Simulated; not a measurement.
## SrRh2: reading a single point

```
Rh Sr
1.0
     0.00000    3.87163    3.87163
     3.87163    0.00000    3.87163
     3.87163    3.87163    0.00000
Rh Sr
4 2
Direct
  0.62500 0.62500 0.62500
  0.12500 0.62500 0.62500
  0.62500 0.62500 0.12500
  0.62500 0.12500 0.62500
  0.00000 0.00000 0.00000
  0.25000 0.25000 0.25000
```

Method: PBE, no spin polarisation; PAW, plane waves to 420 eV, 8×8×8 Γ-centred mesh, fermi-dirac occupations (width 0.1 eV), atoms fixed.

Task: Is it stable against the elements?

Result: -0.24 eV an atom against the elements' usual phases (free molecules for gases, crystals otherwise, with no correction for O₂ or N₂), so it is bound against them; other compounds may still compete. Relaxing would lower it.

Task: Which element gives electrons and which takes them?

Result: Bader charges in e: Sr +1.23, Rh -0.62. In the mean Sr gives up most and Rh takes most.

Task: What do density and ELF say about some of the short contacts?

Result: Rh–Rh at 2.74 Å: least valence density 0.34 e/Å³ and ELF 0.27 there. Rh–Sr at 3.21 Å: least valence density 0.14 e/Å³ and ELF 0.11 there. Sr–Sr at 3.35 Å: least valence density 0.06 e/Å³ and ELF 0.02 there. These are pseudo-fields; inside the PAW spheres they differ from the all-electron ones.

Task: What does the stress say?

Result: The pressure is 0.5 GPa (compression positive), so with the atoms held at these fractions the cell would first expand.

Task: Metal or insulator?

Result: It is a metal, with about 6.4 states/eV a cell as the mean within 0.25 eV of the Fermi level, mostly Rh d (89 %).

Origin: a database entry at a rescaled volume. Caveats: many states at the Fermi level without spin polarisation, so a magnetic state may lie lower.

It took 36 s on 1 thread of Intel(R) Xeon(R) Platinum 8488C (Sapphire Rapids), on a shared host, peak memory 0.59 GiB, starting from a saved density. The time holds forces, stress, Bader, DOS, bands, ELF.
